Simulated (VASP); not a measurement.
Wanted: the native input for a VASP 6.6.1 run.

```yaml
Task: atomic charges
Functional: PBE
Potentials_or_basis: VASP PAW PBE potentials, release 64 (Ga_d, O)
Cutoff: 520 eV
k_mesh: 5 × 5 × 5
Occupations: gaussian, width 0.02 eV
Spin: no spin polarisation
Further_INCAR_settings: ALGO = Normal; EDIFF = 1e-06
```

The structure of Ga2O3 lies in POSCAR:

```
Ga2O3
1.0
    2.4912496600      1.4383236600      4.4776700000
   -2.4912496600      1.4383236600      4.4776700000
    0.0000000000     -2.8766473200      4.4776700000
Ga O
4 6
Direct
    0.3275383300      0.3730255000      0.4339260900
    0.1226850000      0.1996506100      0.1309869800
    0.6575711600      0.6681613400      0.6067828300
    0.8117986800      0.8606050300      0.8644208700
    0.5719675800      0.9374977000      0.2597667500
    0.2931015800      0.5446146900      0.8991745800
    0.9691647800      0.1972850700      0.5753189600
    0.4882741500      0.0028275800      0.7620414600
    0.7493726300      0.4250905300      0.0293894900
    0.0085261100      0.7912419500      0.4381919900
```

The cell isn't the ideal one: all atoms moved at random, sigma 0.15 Å a component.

These files were run (other wordings do the same):

INCAR

```
PREC = Accurate
ENCUT = 520
EDIFF = 1E-6
ISMEAR = 0
SIGMA = 0.02
LREAL = False
LASPH = True
NELM = 80
ALGO = Normal
ISIF = 2
LWAVE = False
LCHARG = False
GGA = PE
LORBIT = 10
```

KPOINTS

```
regular mesh
0
Gamma
  5 5 5
```

Potentials or basis: VASP PAW PBE potentials, release 64 (Ga_d, O).

The run is started by

```bash
$ cat potpaw_PBE.64/Ga_d/POTCAR potpaw_PBE.64/O/POTCAR > POTCAR
$ mpirun -np 1 vasp_std > vasp.out
```

It gave:

```
Pressure                                              : 21.7 GPa
Largest force                                         : 6.678 eV/Å
Band gap on the k mesh                                : 1.80 eV, direct
Valence electrons inside the program's atomic spheres : Ga 11.50, 11.64, 12.02, 11.93; O 5.12, 5.04, 5.05, 5.17, 5.10
```

Caveat: so large a pressure means that the cell lies far from this level's equilibrium, or that cutoff or potentials fall short; forces of over 1 eV/Å show positions far from the minimum, so gaps and moduli don't describe the material at rest.

It took 2.8 min on 1 thread of Intel(R) Xeon(R) 6975P-C (Granite Rapids), on a shared host, peak memory 0.38 GiB.
